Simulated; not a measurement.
**AlClO: band gap under strain**

How does strain move the band edges of the known phase of AlClO with 6 atoms a cell, and do the functionals agree on it? States: no strain; +5.5 % biaxial strain in x and y, free along z; +5.2 % strain along z alone.

The runs shown are made with an electronic-structure code. PAW datasets, plane waves. Spin-unpolarised throughout; all numbers are computed.

**1. The structure to begin with**

The unstrained cell was relaxed with r2SCAN+rVV10; in each strained cell the atoms were relaxed again with r2SCAN+rVV10. Names of k-points are those of the unstrained zone, where strain can split equivalent points. First state: no strain.

The symmetry is Pmmn (No. 59, orthorhombic); a = 3.143 Å, b = 3.611 Å, c = 7.784 Å in the conventional setting, 14.72 Å³ an atom. Around Al lie 4 O at 1.86–1.98 Å and 2 Cl at 2.29 Å; around Cl lie 2 Al at 2.29 Å; around O lie 4 Al at 1.86–1.98 Å.

The structure in full:

```
CELL_PARAMETERS angstrom
3.14256 0.00000 0.00000
0.00000 3.61078 0.00000
0.00000 0.00000 7.78405
ATOMIC_POSITIONS crystal
Al 0.00000 0.50000 0.10561
Al 0.50000 0.00000 0.89439
Cl 0.50000 0.50000 0.32043
Cl 0.00000 0.00000 0.67957
O 0.50000 0.50000 0.95041
O 0.00000 0.00000 0.04959
```

**2. No strain: PBE**

Contents of input.yaml:

```yaml
crystal:
  lattice:
    - [3.1425607253, 0.0, 0.0]
    - [0.0, 3.610784237, 0.0]
    - [0.0, 0.0, 7.78405495]
  atoms:
    - { symbol: Al, position: [0.0, 0.5, 0.1056053841] }
    - { symbol: Al, position: [0.5, 0.0, 0.8943946159] }
    - { symbol: Cl, position: [0.5, 0.5, 0.3204273264] }
    - { symbol: Cl, position: [0.0, 0.0, 0.6795726736] }
    - { symbol: O, position: [0.5, 0.5, 0.9504062002] }
    - { symbol: O, position: [0.0, 0.0, 0.0495937998] }
kpoints:
  mp_grid: { grid: [8, 8, 4] }
  band_path:
    path:
      - [0.0, 0.0, 0.0]
      - [0.5, 0.0, 0.0]
      - [0.5, 0.5, 0.0]
      - [0.0, 0.5, 0.0]
      - [0.0, 0.0, 0.5]
      - [0.5, 0.0, 0.5]
      - [0.5, 0.5, 0.5]
      - [0.0, 0.5, 0.5]
      - [0.421875, 0.0, -0.5]
    npoints: 1
hamiltonian:
  xc: pbe
scf:
  occupations: { method: fermi_dirac, width: 0.02 }
  n_extra_bands: 5
output:
  forces: true
  stress: true
  eigenvalues: true
```

Launch:

```bash
$ dft run input.yaml --threads 4 --pin off --max-ram 4608MiB --backend cpu --events-out ev --progress --plain --runs-dir out
```

After this run come: No strain: r2SCAN; No strain: HSE06; +5.5 % biaxial strain in x and y, free along z: PBE; +5.5 % biaxial strain in x and y, free along z: r2SCAN; +5.5 % biaxial strain in x and y, free along z: HSE06; +5.2 % strain along z alone: PBE; +5.2 % strain along z alone: r2SCAN; +5.2 % strain along z alone: HSE06.

What does the calculation give?

As calculated:

Least gap in eV (negative: overlap), with the change from the unstrained cell in brackets:

```
                                         state  volume change (%)           PBE        r2SCAN         HSE06
                                     no strain               +0.0          5.86          6.70          7.41
+5.5 % biaxial strain in x and y, free along z               +7.7  4.95 (-0.91)  5.78 (-0.92)  6.50 (-0.91)
                   +5.2 % strain along z alone               +5.2  5.79 (-0.07)  6.62 (-0.08)  7.33 (-0.08)
```

What this shows: With HSE06, of the states in the table +5.5 % biaxial strain in x and y, free along z shifts the gap most, by -0.915 eV. PBE and HSE06 differ by 1.56 eV on the unstrained gap, and by at most 0.02 eV on its change: PBE follows the response to strain far better than the gap itself. In PBE the gap turns direct under +5.5 % biaxial strain in x and y, free along z.

Wall-clock times with 6 atoms in the input: PBE single point (3 runs), 5.1 to 5.8 s each; r2SCAN single point (3 runs), 12 to 14 s each; HSE06 single point (3 runs), 62 to 65 s each. They ran on 4 threads of Arm Neoverse N1. Each time covers all that its run computed. The hosts were shared, and the program was a development build.
